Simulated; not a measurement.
# SrZrO3: candidate structures, part 3 of 3

Which of 2 starting structures gives the lowest energy for SrZrO3? Each is relaxed alike.

DFT PBE, scalar-relativistic, plane waves, PAW.

## 7. The relaxation (candidate B)

The input, input.yaml:

```yaml
crystal:
  lattice:
    - [4.197594, 0.0, 0.0]
    - [0.0, 4.197594, 0.0]
    - [0.0, 0.0, 4.197594]
  atoms:
    - { symbol: Sr, position: [0.5, 0.5, 0.5] }
    - { symbol: Zr, position: [0.0, 0.0, 0.0] }
    - { symbol: O, position: [0.0, 0.5, 0.0] }
    - { symbol: O, position: [0.0, 0.0, 0.5] }
    - { symbol: O, position: [0.5, 0.0, 0.0] }
basis:
  ecutwfc: 420
kpoints:
  mp_grid: { grid: [6, 6, 6] }
hamiltonian:
  xc: pbe
scf:
  occupations: { method: gaussian, width: 0.02 }
output:
  forces: true
  stress: true
  eigenvalues: true
relax:
  adjacent_minimum: "off"
  f_tol: 0.01
  max_steps: 80
  cell: { stress_tol: 0.05 }
```

Run with:

```bash
$ dft run input.yaml --threads 1 --pin off --max-ram 2560MiB --backend cpu --events-out ev --progress --plain --runs-dir out
```

The program printed:

```text
Warning: RAYON_NUM_THREADS=1 ignored (pool sized by the plan → 1); use --threads N
Engine: dft, aarch64-unknown-linux-gnu
Pseudopotentials: kind: paw
Pseudopotential: Sr, paw, valence charge 10, recommended cutoff 420 eV (normal), Sr.paw
Pseudopotential: Zr, paw, valence charge 12, recommended cutoff 420 eV (normal), Zr.paw
Pseudopotential: O, paw, valence charge 6, recommended cutoff 420 eV (normal), O.paw
Functional definition: PBE
  parameter kappa = 0.804
  parameter beta = 0.06672455060314922
  exchange = pbe_x(kappa = kappa, mu = beta*pi^2/3)
  correlation = pbe_c(beta = beta)
Crystal: 5 atoms, lattice volume = 73.961 Å³
Basis set: ecut = 420 eV, 1419 PW (Γ), exchange–correlation on 60×60×60 points (8 copies of the dense FFT grid, shifted against one another)
Bands: 25, of which v1, the nominal top of the filled ones, is band 20 counted from 1 (19 counted from 0)
Symmetry: 48 space group operations
Space group: Pm-3m (ITA 221), of the structure as read, at distance tolerance 4.2e-5 Å
k-points: 20 of 216
Non-local potential: Sr, projectors of the file, l = 0: 3, l = 1: 2, l = 2: 2
Non-local potential: Zr, projectors of the file, l = 0: 3, l = 1: 2, l = 2: 2, l = 3: 2
Non-local potential: O, projectors of the file, l = 0: 2, l = 1: 2, l = 2: 1
PAW form: soft (Blöchl's): semilocal exchange-correlation on the pseudo side does not see the compensation charge
PAW one-centre angular grid: Sr, 110 points (default); XC on 64 Gauss nodes
PAW one-centre angular grid: Zr, 590 points (default); XC on 64 Gauss nodes
PAW one-centre angular grid: O, 110 points (default); XC on 64 Gauss nodes
Initial density: superposition of atomic densities (neutral atoms: chi_scale 0, normalization atom), corrected by the library's trained network
Initial wavefunctions: pseudopotential atomic-orbital guess
Functional: x = pbe(κ = 0.804, μ = 0.2195149727645171), c = pbe(β = 0.06672455060314922)
SCF iter   1: F=—  HF=-9439.146484 eV  |F-HF|=—  |Δ(HF+E_count)|=         —  Δρ=9.70e-4  dr2=8.76e-4  ethr=1.77e-3  ⟨swp⟩=8.2  Hψ=2851  notcnv=0
preconditioner: auto → Resta (q_TF=auto, 2.463 Å⁻¹)  ε∞=3.6  [insulator: Δε(μ)=3.261 eV  Ē_g=16.121 eV  σ=0.020 eV  W_gap=1.00  n_scr=18 (ndim 8)  ℏωp=25.9 eV  f_vac=0.003  D(μ)=0.00/eV (n_scr^D=0)  ε∞_Penn≈3.6]
SCF iter   2: F=—  HF=-9439.149216 eV  |F-HF|=—  |Δ(HF+E_count)|=   2.73e-3  Δρ=6.77e-4  dr2=3.12e-4  ethr=2.19e-6  ⟨swp⟩=3.0  Hψ=1255  notcnv=0  defer=2
SCF iter   3: F=—  HF=-9439.149248 eV  |F-HF|=—  |Δ(HF+E_count)|=   3.18e-5  Δρ=3.52e-4  dr2=4.68e-5  ethr=7.79e-7  ⟨swp⟩=2.0  Hψ=758  notcnv=0  defer=3
SCF iter   4: F=—  HF=-9439.149182 eV  |F-HF|=—  |Δ(HF+E_count)|=   6.62e-5  Δρ=1.30e-4  dr2=6.31e-6  ethr=1.17e-7  ⟨swp⟩=2.0  Hψ=708  notcnv=0  defer=3
SCF iter   5: F=—  HF=-9439.149194 eV  |F-HF|=—  |Δ(HF+E_count)|=   1.26e-5  Δρ=1.79e-5  dr2=2.21e-7  ethr=1.58e-8  ⟨swp⟩=2.0  Hψ=783  notcnv=0  defer=3
SCF iter   6: F=-9439.149194 eV  HF=-9439.149194 eV  |F-HF|=6.15e-9  |Δ(HF+E_count)|=   2.35e-7  Δρ=6.38e-6  dr2=3.45e-8  ethr=2.50e-10  ⟨swp⟩=8.8  Hψ=2294  notcnv=0
SCF 1 converged in 6 iterations: F = -9439.149194 eV  dr2 = 3.45e-8
relax step   1: F+E_penalty+E_count = -9439.14919441 eV  Δ(F+E_penalty+E_count) = +0.000e0 eV  max|allowed force component| = 4.355e-29 eV/Å  Δτ_max = 0.0000 Å  P = -2.679 GPa  Ω = 73.961 Å³  (6 SCF iters, dr2 threshold 1.00e-7 eV, accepted)
Crystal: 5 atoms, lattice volume = 72.118 Å³
Basis set: ecut = 420 eV, 1365 PW (Γ), exchange–correlation on 60×60×60 points (8 copies of the dense FFT grid, shifted against one another)
Initial density: handed on by an earlier stage of this run
Initial wavefunctions: those handed on with the density
iter 1 solved again at ethr=8.31e-6 eV; its pass at ethr=3.10e-3 eV (dr2=3.32e-3 eV) is discarded
SCF iter   1: F=—  HF=-9439.164717 eV  |F-HF|=—  |Δ(HF+E_count)|=         —  Δρ=2.52e-3  dr2=3.51e-3  ethr=8.31e-6  ⟨swp⟩=1.7  Hψ=2840  notcnv=0
preconditioner: auto → Resta (q_TF=auto, 2.473 Å⁻¹)  ε∞=3.6  [insulator: Δε(μ)=3.336 eV  Ē_g=16.250 eV  σ=0.020 eV  W_gap=1.00  n_scr=18 (ndim 8)  ℏωp=26.2 eV  f_vac=0.001  D(μ)=0.00/eV (n_scr^D=0)  ε∞_Penn≈3.6]
SCF iter   2: F=—  HF=-9439.163841 eV  |F-HF|=—  |Δ(HF+E_count)|=   8.76e-4  Δρ=9.80e-4  dr2=6.42e-4  ethr=8.31e-6  ⟨swp⟩=2.0  Hψ=816  notcnv=0
SCF iter   3: F=—  HF=-9439.163734 eV  |F-HF|=—  |Δ(HF+E_count)|=   1.07e-4  Δρ=5.01e-4  dr2=1.53e-4  ethr=1.61e-6  ⟨swp⟩=2.5  Hψ=769  notcnv=0
SCF iter   4: F=—  HF=-9439.163635 eV  |F-HF|=—  |Δ(HF+E_count)|=   9.91e-5  Δρ=1.14e-4  dr2=6.94e-6  ethr=3.83e-7  ⟨swp⟩=2.0  Hψ=785  notcnv=0
SCF iter   5: F=-9439.163643 eV  HF=-9439.163643 eV  |F-HF|=3.18e-7  |Δ(HF+E_count)|=   8.36e-6  Δρ=1.73e-5  dr2=1.60e-7  ethr=1.25e-9  ⟨swp⟩=5.2  Hψ=2622  notcnv=0
SCF 2 converged in 5 iterations: F = -9439.163643 eV  dr2 = 1.60e-7
relax step   2: F+E_penalty+E_count = -9439.16364327 eV  Δ(F+E_penalty+E_count) = -1.445e-2 eV  max|allowed force component| = 3.240e-29 eV/Å  Δτ_max = 0.0000 Å  P = +1.211 GPa  Ω = 72.118 Å³  energy of the carried Pulay correction = +5.541e-3 eV  (5 SCF iters, dr2 threshold 5.00e-7 eV, accepted)
Crystal: 5 atoms, lattice volume = 72.682 Å³
iter 1 solved again at ethr=1.20e-6 eV; its pass at ethr=3.10e-3 eV (dr2=4.79e-4 eV) is discarded
SCF iter   1: F=—  HF=-9439.164192 eV  |F-HF|=—  |Δ(HF+E_count)|=         —  Δρ=8.00e-4  dr2=3.51e-4  ethr=1.20e-6  ⟨swp⟩=2.3  Hψ=2775  notcnv=0
preconditioner: auto → Resta (q_TF=auto, 2.470 Å⁻¹)  ε∞=3.6  [insulator: Δε(μ)=3.324 eV  Ē_g=16.206 eV  σ=0.020 eV  W_gap=1.00  n_scr=18 (ndim 8)  ℏωp=26.1 eV  f_vac=0.003  D(μ)=0.00/eV (n_scr^D=0)  ε∞_Penn≈3.6]
SCF iter   2: F=—  HF=-9439.164007 eV  |F-HF|=—  |Δ(HF+E_count)|=   1.85e-4  Δρ=3.06e-4  dr2=6.31e-5  ethr=8.77e-7  ⟨swp⟩=2.0  Hψ=724  notcnv=0
SCF iter   3: F=—  HF=-9439.163995 eV  |F-HF|=—  |Δ(HF+E_count)|=   1.23e-5  Δρ=1.57e-4  dr2=1.50e-5  ethr=1.58e-7  ⟨swp⟩=2.5  Hψ=770  notcnv=0
SCF iter   4: F=—  HF=-9439.163994 eV  |F-HF|=—  |Δ(HF+E_count)|=   5.72e-7  Δρ=3.34e-5  dr2=5.86e-7  ethr=3.76e-8  ⟨swp⟩=2.0  Hψ=785  notcnv=0
SCF iter   5: F=-9439.163995 eV  HF=-9439.163995 eV  |F-HF|=2.67e-8  |Δ(HF+E_count)|=   6.64e-7  Δρ=5.16e-6  dr2=1.50e-8  ethr=1.25e-9  ⟨swp⟩=6.0  Hψ=2259  notcnv=0
SCF 3 converged in 5 iterations: F = -9439.163995 eV  dr2 = 1.50e-8
relax step   3: F+E_penalty+E_count = -9439.16399484 eV  Δ(F+E_penalty+E_count) = -3.516e-4 eV  max|allowed force component| = 1.157e-30 eV/Å  Δτ_max = 0.0000 Å  P = -0.032 GPa  Ω = 72.682 Å³  energy of the carried Pulay correction = +3.831e-3 eV  (5 SCF iters, dr2 threshold 5.00e-7 eV, accepted)
Initial wavefunctions: pseudopotential atomic-orbital guess (no wavefunctions were taken with the density)
iter 1 solved again at ethr=1.59e-6 eV; its pass at ethr=3.10e-3 eV (dr2=6.38e-4 eV) is discarded
SCF iter   1: F=—  HF=-9439.160615 eV  |F-HF|=—  |Δ(HF+E_count)|=         —  Δρ=1.25e-4  dr2=1.77e-6  ethr=1.59e-6  ⟨swp⟩=3.0  Hψ=4091  notcnv=0
eigensolver tolerance schedule: the retry pair's looser diagonalisation over-reported the residual by 359.70 of it (diagonalisation noise at 0.23 of the residual, at the tolerance the schedule requests for it); recorded, not acted on — ethr = c·dr2/N_el stays at c = 1.0e-1
preconditioner: auto → Resta (q_TF=auto, 2.470 Å⁻¹)  ε∞=3.6  [insulator: Δε(μ)=3.322 eV  Ē_g=16.208 eV  σ=0.020 eV  W_gap=1.00  n_scr=18 (ndim 8)  ℏωp=26.1 eV  f_vac=0.003  D(μ)=0.00/eV (n_scr^D=0)  ε∞_Penn≈3.6]
SCF iter   2: F=—  HF=-9439.160517 eV  |F-HF|=—  |Δ(HF+E_count)|=   9.80e-5  Δρ=5.91e-5  dr2=6.65e-7  ethr=4.42e-9  ⟨swp⟩=2.9  Hψ=935  notcnv=0
SCF iter   3: F=—  HF=-9439.160518 eV  |F-HF|=—  |Δ(HF+E_count)|=   5.64e-7  Δρ=2.89e-5  dr2=7.77e-8  ethr=1.66e-9  ⟨swp⟩=2.0  Hψ=663  notcnv=0
SCF iter   4: F=—  HF=-9439.160518 eV  |F-HF|=—  |Δ(HF+E_count)|=   2.05e-7  Δρ=1.87e-6  dr2=9.55e-10  ethr=1.94e-10  ⟨swp⟩=2.0  Hψ=794  notcnv=0
SCF iter   5: F=—  HF=-9439.160518 eV  |F-HF|=—  |Δ(HF+E_count)|=   1.38e-9  Δρ=7.62e-7  dr2=1.88e-10  ethr=2.39e-12  ⟨swp⟩=2.2  Hψ=740  notcnv=0
SCF iter   6: F=-9439.160518 eV  HF=-9439.160518 eV  |F-HF|=1.46e-11  |Δ(HF+E_count)|=  3.97e-10  Δρ=1.17e-7  dr2=1.06e-11  ethr=1.00e-12  ⟨swp⟩=5.0  Hψ=1942  notcnv=0
SCF 4 converged in 6 iterations: F = -9439.160518 eV  dr2 = 1.06e-11
relax step   4: F+E_penalty+E_count = -9439.16051785 eV  Δ(F+E_penalty+E_count) = +3.477e-3 eV  max|allowed force component| = 5.384e-30 eV/Å  Δτ_max = 0.0000 Å  P = -0.119 GPa  Ω = 72.682 Å³  stress off target by 1.19e-1 GPa  SCF on the basis re-selected at this cell (its energy is not comparable with the rows above)  (6 SCF iters)
basis re-selected at this cell: Δ(F+E_penalty+E_count) = +3.477e-3 eV, ΔP = -0.087 GPa vs the last step (what re-selecting the basis moved, of the pressure what is left beyond the Pulay correction that the steps carried, after the strain that the cell walked since its last selection, with what the two solves' SCF thresholds leave and, on support functions, any second-order correction that the steps lacked; it is no measure of the basis error at this ecutwfc). This SCF's stress stands 1.19e-1 GPa from its target on what of the cell is left free (relax.cell.stress_tol is 5.00e-2 GPa) and its largest allowed force component is 5.38e-30 eV/Å (relax.f_tol is 1.00e-2 eV/Å): not within both, so this SCF does not close the relaxation
Crystal: 5 atoms, lattice volume = 72.627 Å³
iter 1 solved again at ethr=1.04e-8 eV; its pass at ethr=3.10e-3 eV (dr2=4.16e-6 eV) is discarded
SCF iter   1: F=—  HF=-9439.160804 eV  |F-HF|=—  |Δ(HF+E_count)|=         —  Δρ=7.60e-5  dr2=3.15e-6  ethr=1.04e-8  ⟨swp⟩=2.0  Hψ=2752  notcnv=0
preconditioner: auto → Resta (q_TF=auto, 2.470 Å⁻¹)  ε∞=3.6  [insulator: Δε(μ)=3.324 eV  Ē_g=16.211 eV  σ=0.020 eV  W_gap=1.00  n_scr=18 (ndim 8)  ℏωp=26.1 eV  f_vac=0.003  D(μ)=0.00/eV (n_scr^D=0)  ε∞_Penn≈3.6]
SCF iter   2: F=—  HF=-9439.160703 eV  |F-HF|=—  |Δ(HF+E_count)|=   1.01e-4  Δρ=3.09e-5  dr2=5.80e-7  ethr=7.89e-9  ⟨swp⟩=2.0  Hψ=900  notcnv=0
SCF iter   3: F=—  HF=-9439.160703 eV  |F-HF|=—  |Δ(HF+E_count)|=   7.96e-8  Δρ=1.52e-5  dr2=1.37e-7  ethr=1.45e-9  ⟨swp⟩=2.4  Hψ=774  notcnv=0
SCF iter   4: F=-9439.160703 eV  HF=-9439.160703 eV  |F-HF|=6.44e-9  |Δ(HF+E_count)|=   3.94e-9  Δρ=3.55e-6  dr2=5.81e-9  ethr=8.85e-11  ⟨swp⟩=5.2  Hψ=1991  notcnv=0
SCF 5 converged in 4 iterations: F = -9439.160703 eV  dr2 = 5.81e-9
relax step   5: F+E_penalty+E_count = -9439.16070284 eV  Δ(F+E_penalty+E_count) = -1.850e-4 eV  max|allowed force component| = 3.813e-30 eV/Å  Δτ_max = 0.0000 Å  P = -0.002 GPa  Ω = 72.627 Å³  energy of the carried Pulay correction = +1.643e-4 eV  (4 SCF iters, dr2 threshold 3.54e-8 eV, accepted)
iter 1 solved again at ethr=1.64e-6 eV; its pass at ethr=3.10e-3 eV (dr2=6.54e-4 eV) is discarded
SCF iter   1: F=—  HF=-9439.160592 eV  |F-HF|=—  |Δ(HF+E_count)|=         —  Δρ=1.95e-5  dr2=6.06e-8  ethr=1.64e-6  ⟨swp⟩=3.0  Hψ=4091  notcnv=0
eigensolver tolerance schedule: the retry pair's looser diagonalisation over-reported the residual by 10802.49 of it (diagonalisation noise at an unbounded share of the residual, at the tolerance the schedule requests for it); recorded, not acted on — ethr = c·dr2/N_el stays at c = 1.0e-1
SCF iter   2: F=—  HF=-9439.160491 eV  |F-HF|=—  |Δ(HF+E_count)|=   1.01e-4  Δρ=8.42e-6  dr2=2.80e-8  ethr=1.51e-10  ⟨swp⟩=3.9  Hψ=1361  notcnv=0
SCF iter   3: F=—  HF=-9439.160491 eV  |F-HF|=—  |Δ(HF+E_count)|=   2.34e-9  Δρ=5.54e-6  dr2=7.42e-9  ethr=7.01e-11  ⟨swp⟩=2.4  Hψ=659  notcnv=0
SCF iter   4: F=—  HF=-9439.160491 eV  |F-HF|=—  |Δ(HF+E_count)|=   6.21e-9  Δρ=2.02e-6  dr2=2.61e-9  ethr=1.85e-11  ⟨swp⟩=2.4  Hψ=797  notcnv=0
SCF iter   5: F=—  HF=-9439.160491 eV  |F-HF|=—  |Δ(HF+E_count)|=  2.11e-10  Δρ=5.40e-7  dr2=7.75e-11  ethr=6.52e-12  ⟨swp⟩=2.0  Hψ=737  notcnv=0
SCF iter   6: F=-9439.160491 eV  HF=-9439.160491 eV  |F-HF|=1.64e-11  |Δ(HF+E_count)|=  7.09e-11  Δρ=2.89e-7  dr2=1.53e-11  ethr=1.00e-12  ⟨swp⟩=4.5  Hψ=1789  notcnv=0
SCF 6 converged in 6 iterations: F = -9439.160491 eV  dr2 = 1.53e-11
relax step   6: F+E_penalty+E_count = -9439.16049147 eV  Δ(F+E_penalty+E_count) = +2.114e-4 eV  max|allowed force component| = 3.024e-30 eV/Å  Δτ_max = 0.0000 Å  P = -0.005 GPa  Ω = 72.627 Å³  stress off target by 5.04e-3 GPa  SCF on the basis re-selected at this cell (its energy is not comparable with the rows above)  (6 SCF iters)
basis re-selected at this cell: Δ(F+E_penalty+E_count) = +2.114e-4 eV, ΔP = -0.003 GPa vs the last step (what re-selecting the basis moved, of the pressure what is left beyond the Pulay correction that the steps carried, after the strain that the cell walked since its last selection, with what the two solves' SCF thresholds leave and, on support functions, any second-order correction that the steps lacked; it is no measure of the basis error at this ecutwfc). This SCF's stress stands 5.04e-3 GPa from its target on what of the cell is left free (relax.cell.stress_tol is 5.00e-2 GPa) and its largest allowed force component is 3.02e-30 eV/Å (relax.f_tol is 1.00e-2 eV/Å): within both
SCF converged after 6 iterations
Free energy (F): -9439.160491 eV
Harris-Foulkes:  -9439.160491 eV  (|F-HF|=1.64e-11)
Internal energy: -9439.160491 eV  (E = F + TS)
E sigma→0 (E₀):  -9439.160491 eV
Fermi energy:    10.480041 eV
--- Per-component energies (eV) ---
  E_band       = -181.778241
  E_kinetic    = 1107.201662
  E_local      = -2315.619946  (includes V_loc(G=0)·N_el)
  E_nonlocal   = 420.455394
  E_hartree    = 736.052868
  E_xc         = -560.018196
  E_vxc        = -640.123609  (∫ρ·V_xc dr)
  E_paw        = -6121.115584  (= ΣΔE_a)
  E_vpaw       = -225.804957  (= ΣTr[D̂ρ^β])
  E_aug_tail   = 0.007459  (compensation charges beyond the density's cutoff)
  E_ewald      = -2706.124150
  E_smearing   = -0.000000  (= −TS)
  E_closure    = 0.000000  (closes the sum)
  Σ components = -9439.160491   (vs F -9439.160491, Δ=0.00e0)
--- Forces (eV/Å), atoms counted from 1 ---
  atom   1  Sr    -0.00000000     0.00000000     0.00000000
  atom   2  Zr     0.00000000     0.00000000     0.00000000
  atom   3  O      0.00000000    -0.00000000     0.00000000
  atom   4  O     -0.00000000     0.00000000     0.00000000
  atom   5  O     -0.00000000    -0.00000000    -0.00000000
  max |Σ_I F_I| component: 1.87e-30 eV/Å
--- Stress (GPa, compression-positive) ---
       -0.005042      -0.000000       0.000000
       -0.000000      -0.005042       0.000000
        0.000000       0.000000      -0.005042
  P = ⅓ Tr σ = -0.0050 GPa (-0.050 kbar)
--- Band table (eV; the first three rows and the last of 20) ---
  k-point 0: bands = ["-38.1439", "-24.6766", "-16.3219", "-16.3219", "-16.3219", "-7.7239", "-7.3275", "-7.3275", "-6.6212", "-6.6212", "-6.6212", "7.0244", "7.0244", "7.0244", "7.8449", "7.8449", "7.8449", "8.5072", "8.5072", "8.5072", "12.1420", "12.1420", "12.1420", "13.2887", "13.7934"]
  k-point 1: bands = ["-38.1431", "-24.6748", "-16.3896", "-16.3200", "-16.3200", "-7.7857", "-7.3221", "-7.1585", "-6.6177", "-6.6177", "-6.4661", "6.6858", "6.9715", "6.9715", "7.6001", "7.6001", "7.6747", "7.7500", "8.4445", "8.4445", "12.2317", "12.7276", "12.7276", "13.8334", "14.1564"]
  k-point 2: bands = ["-38.1414", "-24.6713", "-16.5187", "-16.3163", "-16.3163", "-7.9727", "-7.3112", "-6.6455", "-6.6108", "-6.6108", "-6.2355", "5.6774", "6.8684", "6.8684", "6.9250", "7.1792", "7.1792", "7.3745", "8.3800", "8.3800", "12.4351", "13.9068", "13.9068", "14.7041", "14.9160"]
  k-point 19: bands = ["-38.1340", "-24.6545", "-16.5684", "-16.5684", "-16.5684", "-6.7520", "-6.7520", "-6.7520", "-6.3350", "-6.3350", "-6.3350", "5.0140", "5.0140", "5.3407", "5.4486", "5.4486", "5.4486", "8.8180", "8.8180", "8.8180", "14.8857", "14.8857", "14.8857", "15.9239", "15.9239"]
--- Relaxed structure (4 steps of the walk, 4 accepted, 2 SCFs on fresh bases) ---
  F+E_penalty+E_count = -9439.16049147 eV   max|allowed force component| = 3.024e-30 eV/Å   (the final SCF, on the basis selected at the relaxed cell)
  cell:  # Å, volume = 72.6274 Å³
    - [4.1722162865657255, 5.216060266048763e-34, -6.419766481290787e-35]
    - [8.02470810161354e-36, 4.1722162865657255, -3.209883240645393e-35]
    - [-2.5679065925163148e-34, -3.209883240645393e-35, 4.1722162865657255]
  atoms:
    - { symbol: Sr, position: [0.5, 0.5, 0.5] }
    - { symbol: Zr, position: [-2.0799730546988105e-34, -3.976419075156202e-35, -7.952838150307466e-35] }
    - { symbol: O, position: [3.6705406847524634e-35, 0.5, 7.341081369517508e-35] }
    - { symbol: O, position: [1.8964460204578701e-34, 1.5905676300622549e-34, 0.5] }
    - { symbol: O, position: [0.5, -3.4564258114811804e-34, -1.8352703423794417e-35] }
```

It took 16 s on 1 thread of Arm Neoverse V1, shared host; peak memory 0.35 GiB.

Step by step:

| step | energy from step 1 (eV/cell) | largest force component (eV/Å) | pressure (GPa) | volume (Å³) |
| --- | --- | --- | --- | --- |
| 1 | 0.0000 | 0.0000 | -2.68 | 73.96 |
| 2 | -0.0144 | 0.0000 | 1.21 | 72.12 |
| 3 | -0.0148 | 0.0000 | -0.03 | 72.68 |
| 4 | -0.0113 | 0.0000 | -0.12 | 72.68 |
| 5 | -0.0115 | 0.0000 | 0.00 | 72.63 |
| 6 | -0.0113 | 0.0000 | -0.01 | 72.63 |

Step 1 is the start. Steps 4, 6 each repeat the geometry before them on a plane-wave basis chosen anew, so the energy can jump there without any move.

|  | before | after | change |
| --- | --- | --- | --- |
| a (Å) | 4.198 | 4.172 | -0.6 % |
| b (Å) | 4.198 | 4.172 | -0.6 % |
| c (Å) | 4.198 | 4.172 | -0.6 % |
| volume (Å³/atom) | 14.79 | 14.53 | -1.8 % |
| shortest distance (Å) | 2.099 | 2.086 | -0.6 % |
| space group (0.01 Å) | Pm-3m | Pm-3m | same |

The run keeps the 48 symmetry operations of the start, so it could not have lowered the symmetry.

## 8. What came out

What follows sums up all 3 parts.

Formation energies count from the elements, computed with the same settings in runs not shown here.

| candidate | start | space group at the end | atoms | volume (Å³/atom) | energy above the lowest (meV/atom) | gap on the mesh (eV) | formation energy (eV/atom) |
| --- | --- | --- | --- | --- | --- | --- | --- |
| A | structure listed in a database for this formula (I4/mcm, No. 140) | I4/mcm | 10 | 14.17 | 0.0 | 3.66 | -3.278 |
| B | structure listed in a database for this formula (Pm-3m, No. 221) | Pm-3m | 5 | 14.53 | 38.2 | 3.32 | -3.240 |

What this shows: A (I4/mcm) is lowest, 38 meV/atom under B. Other structures, not tried here, may lie lower. With -3.28 eV/atom the lowest lies under the elements, which doesn't yet make it stable against other compounds of them.

The gaps are Kohn-Sham values of a semilocal functional, not quasiparticle or optical gaps. Such gaps usually fall short of the measured ones.
